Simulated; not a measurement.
# Sensitivity of the gradients in SiO2 to the input

Cell: a computed structure from the Materials Project (it need not be an observed phase), taken as it stands.

```
CELL_PARAMETERS angstrom
-4.93933 4.25819 2.55072
4.93933 -4.25819 2.55072
4.93933 4.25819 -2.55072
ATOMIC_POSITIONS crystal
Si 0.14907 0.59266 0.74242
Si 0.85024 0.40665 0.25758
Si 0.14907 0.90665 0.05640
Si 0.85024 0.09266 0.94360
O 0.07824 0.35203 0.84824
O 0.93769 0.93769 0.00000
O 0.50379 0.85203 0.77380
O 0.50379 0.23000 0.15176
O 0.87752 0.22555 0.15196
O 0.07359 0.72555 0.84804
O 0.93769 0.43769 0.50000
O 0.07824 0.73000 0.22620
```

Atom numbers follow the list; atoms alike are taken as one site, whose name carries the number of the first.

Reference run. All values are calculated (DFT, PBE, plane waves and PAW, scalar-relativistic, 420 eV cutoff, Γ-centred 5×5×5 k-points, Fermi–Dirac smearing 0.02 eV), not measured.

(1) The input is changed as follows: `total_charge`: not typed → 1. What happens to V_zz (10²¹ V/m²) and η?

## Answers

(1) 

```
site  atom  V_zz reference  η reference  V_zz changed  η changed
  Si     1            0.63         0.61          0.76       0.47
  O5     5            9.23         0.19          7.73       0.59
  O6     6            9.93         0.08          8.55       0.24
  O9     9            9.30         0.16          6.94       0.10
```

The largest change of V_zz is on O9, from 9.30 to 6.94. In per cent, |V_zz| changes by -25 to -14 on O (all sites that start above 2). Where |V_zz| stays above 0.1, η moves most on O5, from 0.19 to 0.59. The changed cell holds a charge of +1 on a uniform background, so it isn't the neutral crystal. It has an odd number of electrons and no spin polarisation, so the extra carrier is shared by both spins and spread out, where a real one carries spin and can localise. The gap no longer holds the Fermi energy in the changed run, so its gradients also hang on the k-mesh and the smearing. SCF iterations: 6 and 12. New warnings: xc potential rough in thin density.

On the reference run: The largest force is 0.3 eV/Å, so the atoms aren't at the calculated equilibrium and relaxing them would move these values.

Timing: of two timed runs behind this (inputs of 12 atoms), the shorter needed 34 s of wall time and the longer 45 s, on one thread of Arm Neoverse V1. Launch command: `dft run input.yaml --threads 1 --pin off --max-ram 2560MiB --backend cpu --events-out ev --progress --plain --runs-dir out`. The hosts were shared, so the times are rough. The program was a development build.
